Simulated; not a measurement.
## Response of CaS to small distortions

```xyz
2
Lattice="0.0000 2.8430 2.8430 2.8430 0.0000 2.8430 2.8430 2.8430 0.0000" Properties=species:S:1:pos:R:3 pbc="T T T"
Ca    0.0000    0.0000    0.0000
S     2.8430    2.8430    2.8430
```

Atoms are numbered in the order listed.

The conventional cell has a = 5.686 Å, b = 5.686 Å, c = 5.686 Å, α = 90.00°, β = 90.00°, γ = 90.00°. Ca (atom 1) is surrounded by 6 S at 2.84 Å. S (atom 2) is surrounded by 6 Ca at 2.84 Å.

The cell is COD entry 1011236, as deposited and not checked against the literature; nothing was relaxed. It is an old determination, and later ones may differ.

Level of theory: DFT, PBE, all-electron LAPW, scalar-relativistic.

The runs use a Γ-centred 7×7×7 k mesh, Fermi–Dirac smearing of 0.01 eV, basis error target 0.25 meV/atom, no spin polarisation.

The unchanged cell is at 0.79 GPa.

Semilocal functionals give too small gaps.

x, y and z are the Cartesian axes of the cell as listed; fractional coordinates follow a strain, and an engineering shear is twice the off-diagonal strain component.

Problem. One change gave: energy change under 1 meV/atom; stress change (xx, yy, zz, yz, xz, xy) 0.01, 0.01, -0.01, 0.00, 0.00, -0.68 GPa, compression positive; gap on the k mesh 2.42 → 2.36 eV. Which change was it?
A. atom 1 (Ca) moved by (0.0000, 0.0000, 0.0800) Å
B. xy engineering shear strain of -1 %
C. xy engineering shear strain of +2 %

Solution. C. For xy engineering shear strain of -1 %: energy change under 1 meV/atom; stress change (xx, yy, zz, yz, xz, xy) 0.00, 0.00, 0.00, 0.00, 0.00, 0.34 GPa, compression positive; gap on the k mesh 2.42 → 2.39 eV. For atom 1 (Ca) moved by (0.0000, 0.0000, 0.0800) Å: energy change +5 meV/atom; stress change (xx, yy, zz, yz, xz, xy) -0.03, -0.03, 0.48, 0.00, 0.00, 0.00 GPa, compression positive; change of the force on Ca1 (0.000, 0.000, -0.263) eV/Å; gap on the k mesh 2.42 → 2.43 eV.

Problem. What force constant does this one finite step give for Ca1 along its displacement (all its periodic images move with it)?

Solution. k = −ΔF·u/|u|² = 3.29 eV/Å², so the force pulls the atom back.

Timing: 4 timed runs behind this (inputs of 2 atoms) took 4.8 to 9.9 s of wall time each, on one thread of Intel Xeon 6975P-C (Granite Rapids) or Intel Xeon Platinum 8488C (Sapphire Rapids). Launch command: `dft run input.yaml --threads 1 --pin off --max-ram 2048MiB --backend cpu --events-out ev --progress --plain --runs-dir out`. The hosts were shared, and the program was a development build.
